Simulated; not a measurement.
## Ti3Pd5: single run

Run with:

```bash
dft run input.yaml --threads 1 --pin off --max-ram 2560MiB --backend cpu --events-out ev --progress --plain --runs-dir out
```

The input file (plane waves):

```yaml
crystal:
  lattice:
    - [3.293994, 0.0, 0.0]
    - [0.0, 3.293994, 0.0]
    - [0.0, 0.0, 11.544625]
  atoms:
    - { symbol: Ti, position: [0.5, 0.5, 0.125] }
    - { symbol: Ti, position: [0.5, 0.5, 0.875] }
    - { symbol: Pd, position: [0.0, 0.0, 0.25] }
    - { symbol: Pd, position: [0.0, 0.0, 0.75] }
    - { symbol: Pd, position: [0.0, 0.0, 0.0] }
    - { symbol: Pd, position: [0.5, 0.5, 0.375] }
    - { symbol: Pd, position: [0.5, 0.5, 0.625] }
    - { symbol: Ti, position: [0.0, 0.0, 0.5] }
  symmetry: { tolerance: 0.0003 }
kpoints:
  mp_grid: { grid: [6, 6, 2], shift: [0, 0, 0] }
magnetization:
  spin_polarized: false
scf:
  occupations: { method: fermi_dirac }
hamiltonian:
  pseudopotentials: { kind: paw }
  xc: r2scan
basis:
  ecutwfc: 500
  ecutrho_ratio: 6
output:
  forces: true
  stress: true
  eigenvalues: true
```

Origin of the cell: a database entry, scaled a little.

The smearing width isn't typed, so it takes its default of 0.1 eV.

Output (shortened):

```
Pseudopotentials: kind: paw
Pseudopotential: Ti, paw, valence charge 12, recommended cutoff 500 eV (meta_gga), Ti.paw
Pseudopotential: Pd, paw, valence charge 18, recommended cutoff 500 eV (meta_gga), Pd.paw
Functional definition: r2SCAN
  exchange = r2scan_x(k0 = k0, k1 = k1, a1 = a1)
  correlation = r2scan_c
Crystal: 8 atoms, lattice volume = 125.264 Å³
Basis set: ecut = 500 eV, 3163 PW (Γ), exchange–correlation on 120×120×432 points (64 copies of the dense FFT grid, shifted against one another)
Bands: 76, of which v1, the nominal top of the filled ones, is band 63 counted from 1 (62 counted from 0)
Symmetry: 16 space group operations
Space group: P4/mmm (ITA 123), of the structure as read, at distance tolerance 1.5e-3 Å
[… 7 lines left out …]
Initial density: superposition of atomic densities (neutral atoms: chi_scale 0, normalization atom), corrected by the library's trained network
Functional: x = r2scan, c = r2scan; τ floored in thin density (d = 2e-4 eV/Å³)
SCF iter   1: F=—  HF=-42446.649348 eV  Δρ=3.15e-2  dr2=2.39e0  dr2_τ=1.45e-1
SCF iter   2: F=—  HF=-42446.575577 eV  Δρ=1.71e-2  dr2=3.66e-1  dr2_τ=8.63e-2
SCF iter   3: F=—  HF=-42446.562756 eV  Δρ=5.86e-3  dr2=4.72e-2  dr2_τ=1.05e-3
SCF iter   4: F=—  HF=-42446.565602 eV  Δρ=3.61e-3  dr2=5.62e-2  dr2_τ=1.43e-3
SCF iter   5: F=—  HF=-42446.564392 eV  Δρ=1.54e-3  dr2=4.25e-3  dr2_τ=2.87e-4
SCF iter   6: F=—  HF=-42446.564190 eV  Δρ=4.68e-4  dr2=5.47e-4  dr2_τ=2.31e-5
SCF iter   7: F=—  HF=-42446.564246 eV  Δρ=2.15e-4  dr2=7.93e-5  dr2_τ=4.16e-6
SCF iter   8: F=—  HF=-42446.564260 eV  Δρ=9.66e-5  dr2=1.58e-5  dr2_τ=1.40e-6
SCF iter   9: F=—  HF=-42446.564261 eV  Δρ=2.82e-5  dr2=1.63e-6  dr2_τ=8.11e-8
SCF iter  10: F=—  HF=-42446.564262 eV  Δρ=1.37e-5  dr2=4.71e-7  dr2_τ=1.50e-8
SCF iter  11: F=—  HF=-42446.564262 eV  Δρ=8.08e-6  dr2=1.09e-7  dr2_τ=1.01e-8
SCF iter  12: F=-42446.564262 eV  HF=-42446.564262 eV  Δρ=2.39e-6  dr2=5.78e-9  dr2_τ=5.32e-10
SCF 1 converged in 12 iterations: F = -42446.564262 eV  dr2 = 5.78e-9
SCF converged after 12 iterations
Free energy (F): -42446.564262 eV
Harris-Foulkes:  -42446.564262 eV  (|F-HF|=4.07e-10)
Internal energy: -42446.346668 eV  (E = F + TS)
E sigma→0 (E₀):  -42446.455465 eV
Entropy (-TS):   -0.217594 eV (-27.199 meV/atom)
Fermi energy:    17.530543 eV
--- Per-component energies (eV) ---
  E_band       = -1404.712015
  E_kinetic    = 3390.809409
  E_local      = -11991.634090  (includes V_loc(G=0)·N_el)
  E_nonlocal   = 1099.011427
  E_hartree    = 4911.414526
  E_xc         = -1083.370595
  E_vxc        = -1568.867520  (∫ρ·V_xc dr)
  E_paw        = -22025.523052  (= ΣΔE_a)
  E_vpaw       = -2272.213494  (= ΣTr[D̂ρ^β])
  E_aug_tail   = 0.000057  (compensation charges beyond the density's cutoff)
  E_vtau       = 115.352018  (kinetic-family band-sum trace: ∫τ·v_τ [+ j·A + Jᵃ·Aᵃ] dr)
  E_ewald      = -16744.033545
  E_core_change = -3.020804  (= ΣΔE_core)
  E_smearing   = -0.217594  (= −TS)
  Σ components = -42446.564262   (vs F -42446.564262, Δ=0.00e0)
--- Forces (eV/Å), atoms counted from 1 ---
  atom   1  Ti    -0.000000     0.000000     1.804066
  atom   2  Ti     0.000000     0.000000    -1.804066
  atom   3  Pd    -0.000000     0.000000    -1.303481
  atom   4  Pd     0.000000     0.000000     1.303481
  atom   5  Pd     0.000000     0.000000     0.000000
  atom   6  Pd     0.000000     0.000000     0.883557
  atom   7  Pd     0.000000     0.000000    -0.883557
  atom   8  Ti     0.000000     0.000000     0.000000
  max |Σ_I F_I| component: 1.11e-16 eV/Å
--- Stress (GPa, compression-positive) ---
       -2.549046      -0.000000       0.000000
       -0.000000      -2.549046       0.000000
        0.000000       0.000000      -5.495222
  P = ⅓ Tr σ = -3.5311 GPa (-35.311 kbar)
```

Caveats: no moments, though an odd count or open d shells may carry them; the k mesh is coarse if the cell is a metal.

It ran for 37 s on 1 thread of Arm Neoverse V1, on a shared host, peak memory 0.91 GiB, from the program's own first density.
